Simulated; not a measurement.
YGa$_{2}$ (P6/mmm): electronic heat capacity and spin susceptibility from the density of states

These are results of DFT PBE, scalar-relativistic, plane waves, PAW, not measurements.

Settings: cutoff 420 eV, Γ-centred mesh 12×12×10 on the computed 3-atom cell, Gaussian smearing of 0.10 eV; no spin polarisation.

Relaxed cell: P6/mmm, a = 4.217 Å, b = 4.217 Å, c = 4.117 Å, α = 90.00°, β = 90.00°, γ = 120.00°, 3 atoms in the primitive cell. Whether it is the stable form of this composition wasn't checked.

The density of states at the Fermi level is 1.245 states/eV in the cell of 3 atoms (1 formula unit; both spins, tetrahedra on a 18×18×15 mesh).

**Question.** What Sommerfeld coefficient and Pauli susceptibility does this give?

**Answer.** Per formula unit N(E_F) = 1.245 states/eV. γ = (π²/3) k_B² N(E_F) N_A = 2.357 mJ/(mol K²) per state/eV, so γ = 2.9 mJ/(mol K²), a mole of formula units. χ_P = μ_B² N(E_F) N_A = 3.23×10⁻⁵ emu/mol per state/eV gives 4.0×10⁻⁵ emu/mol. This is the bare band result: a measured γ of the same phase is as a rule larger by a factor 1 + λ from phonons and spin fluctuations, the spin part of χ is larger by the Stoner factor, and a measured χ also holds orbital and core terms. N(E_F) at one energy is sensitive to the mesh where the density of states has sharp peaks.

Cost: 1 run of about 1.3 core-minutes, on Intel Xeon Platinum 8259CL (Skylake/Cascade Lake) (shared hosts).